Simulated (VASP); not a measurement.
Here is a VASP 6.6.1 calculation.

Contents of INCAR:

```
SYSTEM = Te2Pd
PREC     = Accurate       ! precision mode
ENCUT    = 600            ! plane-wave cutoff, eV
EDIFF    = 1E-7           ! SCF threshold, eV
ISMEAR   = 1              ! smearing method
SIGMA    = 0.1            ! smearing width, eV
LREAL    = .FALSE.        ! projectors in reciprocal space
LASPH    = .TRUE.         ! aspherical terms in the spheres
NELM     = 80             ! most SCF steps
ALGO     = Normal         ! electronic algorithm
ISIF     = 3              ! what is computed and relaxed
LWAVE    = .FALSE.        ! write WAVECAR
LCHARG   = .FALSE.        ! write CHGCAR
GGA      = MK             ! functional
LUSE_VDW = .TRUE.       
AGGAC    = 0.0          
PARAM1   = 0.1234       
PARAM2   = 0.711357     
ZAB_VDW  = -1.8867      
IBRION   = 2              ! ionic algorithm
NSW      = 90             ! ionic steps
EDIFFG   = -0.005         ! ionic threshold
```

KPOINTS

```
Automatic mesh
0
G
  12 12 7
  0 0 0
```

File POSCAR:

```
Te2Pd                                   
1.0
    4.0731079532      0.0000000000     -0.0000000000
   -2.0365539766      3.5274149599      0.0000000000
    0.0000000000      0.0000000000      5.1585572098
  Te              Pd            
     2     1
Direct
     0.3333333332999970    0.6666666667000030    0.2669267723345038
     0.6666666667000030    0.3333333332999970    0.7330732276654963
     0.0000000000000000    0.0000000000000000    0.0000000000000000
```

Potentials or basis: VASP PAW PBE potentials, release 64 (Te, Pd).

Run with:

```sh
$ cat potpaw_PBE.64/Te/POTCAR potpaw_PBE.64/Pd/POTCAR > POTCAR
$ mpirun -np 1 vasp_std > vasp.out
```

Q: Predict the space group after relaxing (to 0.05 Å).

A: P-3m1 (No. 164).

Q: Estimate the band gap on the k mesh.

A: None (metal or under the smearing width).

Final structure:
```
CELL_PARAMETERS angstrom
4.07532 0.00000 0.00000
-2.03766 3.52933 0.00000
0.00000 0.00000 5.15729
ATOMIC_POSITIONS crystal
Te 0.33333 0.66667 0.26665
Te 0.66667 0.33333 0.73335
Pd 0.00000 0.00000 0.00000
```

 The run has no spin-orbit coupling, so splittings on Te are missing.

The rev-vdW-DF2 cell relaxation behind this (3 atoms in its input) took 8.3 min of wall time on one MPI rank of Intel Xeon Platinum 8488C (Sapphire Rapids). The host was shared, so the time is rough.
